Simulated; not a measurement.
Ga2O3:

```
Ga O
1.0
     2.49125    1.43832    4.47767
    -2.49125    1.43832    4.47767
     0.00000   -2.87665    4.47767
Ga O
4 6
Direct
  0.32754 0.37303 0.43393
  0.12269 0.19965 0.13099
  0.65757 0.66816 0.60678
  0.81180 0.86061 0.86442
  0.57197 0.93750 0.25977
  0.29310 0.54461 0.89917
  0.96916 0.19729 0.57532
  0.48827 0.00283 0.76204
  0.74937 0.42509 0.02939
  0.00853 0.79124 0.43819
```

Base run:

* Program: an electronic-structure code
* Functional: r2SCAN
* Potentials or basis: built-in PAW
* Cutoff: 500 eV (not typed: the program's choice for these potentials)
* k mesh: 7 × 7 × 7
* Occupations: fermi-dirac, width 0.05 eV
* Spin: no spin polarisation

Its results: band gap on the k mesh 2.42 eV, direct; pressure 11.9 GPa; largest force 6.860 eV/Å.

Problem. The run is repeated on the same cell with these changes: functional from r2SCAN to PBE; cutoff from 500 eV (not typed: the program's choice for these potentials) to 250 eV. What comes out?

Solution. Band gap on the k mesh 1.63 eV, indirect (least direct gap 1.66 eV); pressure 26.9 GPa; largest force 7.267 eV/Å.

r2SCAN gives the wider gap, since meta-GGAs in the generalised Kohn-Sham scheme recover part of the derivative discontinuity.

Caveats: forces of over 1 eV/Å show positions far from the minimum, so gaps and moduli don't describe the material at rest; the PAW data sets come from PBE, with cores solved anew for the run's functional, which leaves a small shift of forces and pressure (some runs); odd divisions of the mesh miss points on the zone boundary, where band edges often lie, so the gap on the mesh can be too wide (some runs); so large a pressure means that the cell lies far from this level's equilibrium, or that cutoff or potentials fall short (some runs); the pressure holds a Pulay correction of +143.1 GPa for the finite cutoff (some runs); the cutoff lies under the one recommended for these potentials (some runs).

Wall time of the runs with 10 atoms in the input: PBE single point, 32 s; r2SCAN band structure, 2.7 min. They ran on 4 threads of Intel Xeon at 2.5 GHz (Skylake/Cascade Lake). Launch command: `dft run input.yaml --threads 4 --pin off --max-ram 11264MiB --backend cpu --events-out ev --progress --plain --runs-dir out`. The times give a sense of scale, and aren't a controlled comparison. The hosts were shared, so the times are rough. The program was a development build.
